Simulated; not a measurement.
BaZrB₂O₆: Quadrupolar parameters

The cell is an entry of the Crystallography Open Database (COD), its atoms then relaxed with PBE in this cell.

```cif
data_BaZrB2O6
_symmetry_space_group_name_H-M 'R-3c:H'
_symmetry_Int_Tables_number 167
_cell_length_a 5.1670
_cell_length_b 5.1670
_cell_length_c 33.9130
_cell_angle_alpha 90.000
_cell_angle_beta 90.000
_cell_angle_gamma 120.000
loop_
_atom_site_label
_atom_site_type_symbol
_atom_site_symmetry_multiplicity
_atom_site_Wyckoff_symbol
_atom_site_fract_x
_atom_site_fract_y
_atom_site_fract_z
Ba Ba 6 a 0.0000 0.0000 0.7500
Zr Zr 6 b 0.0000 0.0000 0.0000
B B 12 c 0.0000 0.0000 0.8692
O O 36 f 0.2125 0.2991 0.1300
```

One atom of each set is listed; the run and its k-mesh use a cell of 20 atoms with edges of 11.69, 11.69, 11.69 Å.

The numbers come from a DFT calculation (r2SCAN, plane waves and PAW, scalar-relativistic, 500 eV cutoff, Γ-centred 5×5×5 k-points, Fermi–Dirac smearing 0.02 eV).

V_zz is the principal component of the electric field gradient with the largest magnitude, η = (V_xx − V_yy)/V_zz and C_Q = eQV_zz/h. ν_Q = 3|C_Q|/[2I(2I − 1)].

¹³⁵Ba: I = 3/2, Q = 153.0 mb; Zr-91: I = 5/2, Q = -176.0 mb; 11B: I = 3/2, Q = 40.59 mb; O-17: I = 5/2, Q = -25.58 mb. Q values from Pyykkö, Mol. Phys. 116, 1328 (2018).

```
site  atoms                                                          first shell  C_Q (MHz)     η  ν_Q (MHz)
  Ba      2                                                  12 O at 2.76–3.31 Å       2.99  0.00       1.49
  Zr      2                                                        6 O at 2.09 Å       4.15  0.00      0.623
   B      4                                                        3 O at 1.38 Å       2.64  0.00       1.32
   O     12  1 B at 1.38 Å, 1 Zr at 2.09 Å, angle 136°; also 2 Ba at 2.76–3.31 Å       3.37  0.96      0.505
```

An axis of threefold or higher order runs through Ba, Zr and B, so V_zz lies along it and η is zero.

The largest force is 0.3 eV/Å, so the atoms aren't at the calculated equilibrium and relaxing them would move these values. Without spin–orbit coupling (the program notes it for Ba and Zr) the gradients can shift by some per cent, and by up to a factor of two, as the program warns. Where η is near 1 the sign of V_zz means little.

The run behind this (20 atoms in its input) took 2.7 min (wall time) on one thread of Arm Neoverse V1. Launch command: `dft run input.yaml --threads 1 --pin off --max-ram 3072MiB --backend cpu --events-out ev --progress --plain --runs-dir out`. The host was shared, so the time is rough. The program was a development build.
